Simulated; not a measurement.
LuAlB4 — electrostatic potentials at the B nuclei

Cell: a computed structure from the Materials Project (it need not be an observed phase), atoms as given.

Space group Pbam (No. 55); a = 5.8837, b = 11.4062, c = 3.4930 Å.

```csv
site,Wyckoff,site symmetry,x,y,z
Lu,4g,..m,0.3703,0.6502,0.0000
Al,4g,..m,0.3619,0.9100,0.0000
B9,4h,..m,0.0254,0.6932,0.5000
B13,4h,..m,0.1145,0.5476,0.5000
B17,4h,..m,0.2912,0.3127,0.5000
B21,4h,..m,0.3674,0.4694,0.5000
```

One atom of each set is listed.

Level of theory: DFT, PBE, plane waves and PAW, scalar-relativistic, 420 eV cutoff, Γ-centred 5×3×9 k-points, Fermi–Dirac smearing 0.05 eV.

The potential at a nucleus is that of all electrons and the other nuclei. A higher potential binds the core electrons more strongly, so differences between sites of one element are the initial-state part of core-level shifts.

**Question.** Rank the B sites by the potential at the nucleus, lowest first, and give each against the lowest.
A. B17: 3 B at 1.74–1.86 Å, 2 Al at 2.26 Å; also 4 Lu at 2.68–2.72 Å
B. B21: 3 B at 1.71–1.84 Å; also 2 Al at 2.31 Å, 4 Lu at 2.70 Å
C. B13: 3 B at 1.73–1.74 Å; also 4 Al at 2.34–2.35 Å, 2 Lu at 2.59 Å
D. B9: 3 B at 1.74–1.86 Å; also 2 Al at 2.32 Å, 4 Lu at 2.66–2.72 Å

**Answer.** C (0.00 V), B (0.27 V), D (0.46 V), A (0.58 V).

The run behind this (24 atoms in its input) needed 1.9 min (wall time) on one thread of Intel Xeon Platinum 8259CL (Skylake/Cascade Lake). The command was `dft run input.yaml --threads 1 --pin off --max-ram 2560MiB --backend cpu --events-out ev --progress --plain --runs-dir out`. The host was shared with other jobs. The program was a development build.
